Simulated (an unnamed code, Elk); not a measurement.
# Density of states of LiPb

```
Li Pb
1.0
     2.49350    1.43962    2.06267
    -2.49350    1.43962    2.06267
     0.00000   -2.87925    2.06267
Li Pb
1 1
Direct
  0.50000 0.50000 0.50000
  0.00000 0.00000 0.00000
```

The cell is COD entry 1523130, as deposited and not checked against the literature; nothing was relaxed.

No spin–orbit coupling, which matters for the heavy atoms here.

The calculation used Elk 11.2.3 with local patches, DFT, PBE, all-electron APW+lo, Dirac cores, scalar-relativistic bands.

Numerical set-up: a Γ-centred 9×9×9 k mesh, Fermi–Dirac smearing of 0.0544 eV, R·Kmax = 8 on the mean sphere radius, lmax = 10, no spin polarisation; the unnamed code's LAPW agrees with Elk's plain run of this crystal in finding no gap (where the two part, Elk's levels and gaps are left out).

States per eV and cell, averaged over 0.6 eV, from -9.6 to 5.9 eV, with energies (bin centres) from the Fermi level; empty bins are left out. The partial columns, the largest 5 alone, are parts inside the muffin-tin spheres by angular momentum, or the part between the spheres (interstitial), summed over atoms of an element.

```json
{"E (eV)": "-9.4", "total": "0.57", "interstitial": "0.19", "Pb p": "0.01", "Pb s": "0.36", "Li p": "0.00", "Pb d": "0.00"}
{"E (eV)": "-8.8", "total": "0.81", "interstitial": "0.25", "Pb p": "0.01", "Pb s": "0.53", "Li p": "0.01", "Pb d": "0.00"}
{"E (eV)": "-8.2", "total": "0.71", "interstitial": "0.20", "Pb p": "0.01", "Pb s": "0.49", "Li p": "0.00", "Pb d": "0.00"}
{"E (eV)": "-7.6", "total": "0.57", "interstitial": "0.14", "Pb p": "0.01", "Pb s": "0.41", "Li p": "0.00", "Pb d": "0.00"}
{"E (eV)": "-7.1", "total": "0.28", "interstitial": "0.06", "Pb p": "0.01", "Pb s": "0.21", "Li p": "0.00", "Pb d": "0.00"}
{"E (eV)": "-6.5", "total": "0.12", "interstitial": "0.02", "Pb p": "0.00", "Pb s": "0.09", "Li p": "0.00", "Pb d": "0.00"}
{"E (eV)": "-5.9", "total": "0.02", "interstitial": "0.00", "Pb p": "0.00", "Pb s": "0.02", "Li p": "0.00", "Pb d": "0.00"}
{"E (eV)": "-4.2", "total": "0.02", "interstitial": "0.01", "Pb p": "0.01", "Pb s": "0.00", "Li p": "0.00", "Pb d": "0.00"}
{"E (eV)": "-3.6", "total": "0.32", "interstitial": "0.19", "Pb p": "0.10", "Pb s": "0.00", "Li p": "0.00", "Pb d": "0.00"}
{"E (eV)": "-3.0", "total": "0.73", "interstitial": "0.44", "Pb p": "0.25", "Pb s": "0.01", "Li p": "0.01", "Pb d": "0.01"}
{"E (eV)": "-2.4", "total": "1.01", "interstitial": "0.59", "Pb p": "0.35", "Pb s": "0.02", "Li p": "0.03", "Pb d": "0.01"}
{"E (eV)": "-1.9", "total": "0.96", "interstitial": "0.54", "Pb p": "0.33", "Pb s": "0.03", "Li p": "0.03", "Pb d": "0.01"}
{"E (eV)": "-1.3", "total": "0.89", "interstitial": "0.49", "Pb p": "0.31", "Pb s": "0.04", "Li p": "0.02", "Pb d": "0.01"}
{"E (eV)": "-0.7", "total": "0.82", "interstitial": "0.44", "Pb p": "0.28", "Pb s": "0.05", "Li p": "0.02", "Pb d": "0.01"}
{"E (eV)": "-0.1", "total": "0.70", "interstitial": "0.37", "Pb p": "0.24", "Pb s": "0.05", "Li p": "0.02", "Pb d": "0.01"}
{"E (eV)": "0.5", "total": "0.64", "interstitial": "0.33", "Pb p": "0.23", "Pb s": "0.04", "Li p": "0.02", "Pb d": "0.01"}
{"E (eV)": "1.0", "total": "0.65", "interstitial": "0.33", "Pb p": "0.24", "Pb s": "0.04", "Li p": "0.02", "Pb d": "0.02"}
{"E (eV)": "1.6", "total": "0.70", "interstitial": "0.35", "Pb p": "0.26", "Pb s": "0.03", "Li p": "0.02", "Pb d": "0.02"}
{"E (eV)": "2.2", "total": "0.87", "interstitial": "0.46", "Pb p": "0.28", "Pb s": "0.03", "Li p": "0.03", "Pb d": "0.03"}
{"E (eV)": "2.8", "total": "1.13", "interstitial": "0.67", "Pb p": "0.28", "Pb s": "0.02", "Li p": "0.06", "Pb d": "0.07"}
{"E (eV)": "3.3", "total": "1.05", "interstitial": "0.62", "Pb p": "0.26", "Pb s": "0.01", "Li p": "0.06", "Pb d": "0.07"}
{"E (eV)": "3.9", "total": "0.89", "interstitial": "0.52", "Pb p": "0.23", "Pb s": "0.01", "Li p": "0.05", "Pb d": "0.06"}
{"E (eV)": "4.5", "total": "0.79", "interstitial": "0.46", "Pb p": "0.19", "Pb s": "0.01", "Li p": "0.04", "Pb d": "0.05"}
{"E (eV)": "5.1", "total": "0.88", "interstitial": "0.51", "Pb p": "0.21", "Pb s": "0.01", "Li p": "0.05", "Pb d": "0.06"}
{"E (eV)": "5.7", "total": "0.96", "interstitial": "0.60", "Pb p": "0.13", "Pb s": "0.03", "Li p": "0.07", "Pb d": "0.07"}
```

Problem. Which of the resolved shells contributes most within 0.3 eV of the Fermi level?

Solution. Pb p, with 35 % of all states there; Pb s follows with 7 %.

Wall-clock with 2 atoms in the input: unnamed code, 17 s, on one thread (processor not recorded). The unnamed code was a development build.
